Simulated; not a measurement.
# P and its substituted relatives

Computed with DFT PBE, scalar-relativistic, plane waves, PAW. Settings: 420 eV cutoff, 12×12×8 k-mesh, Gaussian smearing of 0.01 eV, no spin polarisation.

Starting point, cell and atoms relaxed:

```yaml
crystal:
  lattice:
    - [1.65522, -5.64272, 0.00000]
    - [1.65522, 5.64272, 0.00000]
    - [0.00000, 0.00000, 4.55777]
  atoms:
    - { symbol: P, position: [0.09407, 0.90593, 0.91372] }
    - { symbol: P, position: [0.59407, 0.40593, 0.58628] }
    - { symbol: P, position: [0.90593, 0.09407, 0.08628] }
    - { symbol: P, position: [0.40593, 0.59407, 0.41372] }
```

Each substitution replaces an element on all its sites; cell and atoms are then relaxed within the symmetry of the start. The crystals needn't be the stable forms of their compositions. Lengths are those of the primitive cell. Mesh and smearing follow each crystal's size and gap, and all runs are without spin polarisation. Gaps are Kohn–Sham gaps over the whole zone.

Energies of formation count from the elements' standard states in the same functional (gases as molecules, bromine and mercury as crystals, carbon as graphite, phosphorus as black phosphorus), at zero temperature and without zero-point motion.

Spin-orbit coupling is left out, which matters for the bands and energies of heavy elements.

```tsv
formula	V (Å³/atom)	a (Å)	b (Å)	c (Å)	gap (eV)	space group	ΔH_f (eV/atom)
P	21.28	5.880	5.880	4.558	0.12	Cmce (64)	0.000
```

Question: One substitution gave 32.65 Å³/atom, a metal and a formation energy of 0.043 eV/atom. Which?
A. P→Sb
B. P→Si
C. P→As

Answer: A. Sb.

Time and hardware: 8 of the runs behind this (inputs of 2 to 4 atoms) took 1.4 s to 2.6 min of wall time each (median 31 s), on one thread of Arm Neoverse V2 (where recorded). Launch command of the longest: `dft run input.yaml --threads 1 --pin off --max-ram 2560MiB --backend cpu --events-out ev --progress --plain --runs-dir out`. Some hosts were shared, so the times are rough. The program was a development build.
